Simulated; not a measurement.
KNi2S2:

```xyz
5
Lattice="-1.8955 1.8955 6.4145 1.8955 -1.8955 6.4145 1.8955 1.8955 -6.4145" Properties=species:S:1:pos:R:3 pbc="T T T"
Ni    1.8955    0.0000    3.2073
Ni    0.0000    1.8955    3.2073
K     0.0000    0.0000    0.0000
S     0.0000    0.0000    8.2106
S     0.0000    0.0000    4.6184
```

Base run:

| Quantity | Value |
| --- | --- |
| Program | unnamed code |
| Functional | PBE |
| Potentials or basis | built-in PAW |
| Cutoff | 420 eV (not typed: the program's choice for these potentials) |
| k mesh | 10 × 10 × 10 |
| Occupations | fermi-dirac, width 0.05 eV |
| Spin | no spin polarisation |

Its results: band gap on the k mesh none (metal or under the smearing width); pressure -4.7 GPa; largest force 1.720 eV/Å.

The run is repeated on the same cell with these changes: spin from no spin polarisation to collinear spin, antiferromagnetic start. What comes out?

Band gap on the k mesh none (metal or under the smearing width); pressure -3.3 GPa; net moment -2.52 μB per cell; site moments Ni -0.98; K -0.01; S -0.20 μB; largest force 1.221 eV/Å.

Caveats: forces of over 1 eV/Å show positions far from the minimum, so gaps and moduli don't describe the material at rest; the starting moments weren't kept (some runs).

Of two timed runs behind this (PBE single point; inputs of 5 atoms), the shorter took 11 s of wall time and the longer 77 s, on 2 threads of Arm Neoverse V1. Launch command: `dft run input.yaml --threads 2 --pin off --max-ram 5632MiB --backend cpu --events-out ev --progress --plain --runs-dir out`. The hosts were shared, so the times are rough. The program was a development build.
